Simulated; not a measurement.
# What is wrong with this input? (GeSbTe₃)

Someone meant to compute GeSbTe₃ with PBEsol, plane waves and PAW and wrote this input.

```yaml
crystal:
  lattice:
    - [2.1034800504, 1.2144447733, 9.8714625907]
    - [-2.1034800504, 1.2144447733, 9.8714625907]
    - [0.0, -2.4288895466, 9.8714625907]
  atoms:
    - { symbol: Ge, position: [0.597823, 0.597823, 0.597823] }
    - { symbol: Sb, position: [0.3977, 0.3977, 0.3977] }
    - { symbol: Te, position: [0.99836, 0.99836, 0.99836] }
    - { symbol: Te, position: [0.792575, 0.792575, 0.792575] }
    - { symbol: Te, position: [0.213543, 0.213543, 0.213543] }
basis:
  ecutwfc: 420
kpoints:
  mp_grid: { grid: [12, 12, 12] }
hamiltonian:
  xc: pbesol
scf:
  occupations: { method: gaussian, width: 0.1 }
  max_iter: 12
  convergence: { dr2_threshold: "1e-19 eV" }
output:
  forces: true
  stress: true
  eigenvalues: true
```

Command:

```bash
dft run input.yaml --threads 1 --pin off --max-ram 2560MiB --backend cpu --events-out ev --progress --plain --runs-dir out
```

From the log (HF is the Harris–Foulkes energy, dr2 the density residual in eV):

```text
basis.fft_grid_basis auto: the FFT boxes are laid along the combinations [[1, 0, -1], [0, 1, -1], [0, 0, 1]] of the cell's own vectors, 4.207, 4.207 and 10.166 Å long. The dense box has 30×30×72 points. Along the cell's own vectors, as sized, it would have 72×72×72, 5.76 times as many. Of the 6 symmetry operations that the crystal satisfies within crystal.symmetry.tolerance (time reversal apart …
Pseudopotential: Ge, paw, valence charge 14, recommended cutoff 420 eV (normal)
Pseudopotential: Sb, paw, valence charge 15, recommended cutoff 420 eV (normal)
Pseudopotential: Te, paw, valence charge 16, recommended cutoff 420 eV (normal)
Crystal: 5 atoms, lattice volume = 151.303 Å³
Basis set: ecut = 420 eV, 2913 PW (Γ), FFT grids on a1−a3, a2−a3, a3, exchange–correlation on 60×60×144 points (8 copies of the dense FFT grid, shifted against one another)
Bands: 47, of which v1, the nominal top of the filled ones, is band 39 counted from 1 (38 counted from 0)
Symmetry: 6 space group operations
Space group: R3m (ITA 160), of the structure as read, at distance tolerance 5.3e-5 Å
k-points: 189 of 1728 (time reversal used)
PAW frozen core: Ge, regenerated for the run's functional, and the local potential with it (the file was generated under x = pbe(κ = 0.804, μ = 0.2195), c = pbe(β = 0.0667))
PAW frozen core: Sb, regenerated for the run's functional, and the local potential with it (the file was generated under x = pbe(κ = 0.804, μ = 0.2195), c = pbe(β = 0.0667))
PAW frozen core: Te, regenerated for the run's functional, and the local potential with it (the file was generated under x = pbe(κ = 0.804, μ = 0.2195), c = pbe(β = 0.0667))
Initial density: superposition of atomic densities, corrected by the library's trained network
SCF iter   1: HF=-31366.443192 eV  Δρ=2.79e-3  dr2=2.84e-2
SCF iter   2: HF=-31366.435061 eV  Δρ=1.65e-3  dr2=1.12e-2
SCF iter   3: HF=-31366.433403 eV  Δρ=4.31e-4  dr2=5.78e-4
SCF iter   4: HF=-31366.433277 eV  Δρ=1.93e-4  dr2=1.43e-4
   ...
SCF iter  10: HF=-31366.433268 eV  Δρ=6.28e-7  dr2=1.74e-9
SCF iter  11: HF=-31366.433268 eV  Δρ=2.02e-7  dr2=1.05e-10
SCF iter  12: HF=-31366.433268 eV  Δρ=6.92e-8  dr2=1.15e-11
Error: did not converge after 12 iterations: dr2 = 1.15e-11 (threshold 1.00e-19), under the density mixer `msr1`, which `scf.mixing.algorithm: auto` chose by the deck's other keys (type `scf.mixing.algorithm: msr1` to keep it); raise `scf.max_iter`, which need not help a stalled SCF …
```

Problem. Why did this happen?

Solution. The fault is an SCF threshold too tight for the iterations allowed. The residual can't fall so far within the iterations allowed. The cure is the default threshold.

Fix:

```diff
 scf:
-  max_iter: 12
-  convergence: { dr2_threshold: "1e-19 eV" }
```

Result of the mended run: a pressure of -2.42 GPa, no gap.

Time of the mended run: 84 s on 1 thread of Oxide Virtual Turin-like Processor (Zen 5) (shared host), peak memory 1.1 GiB.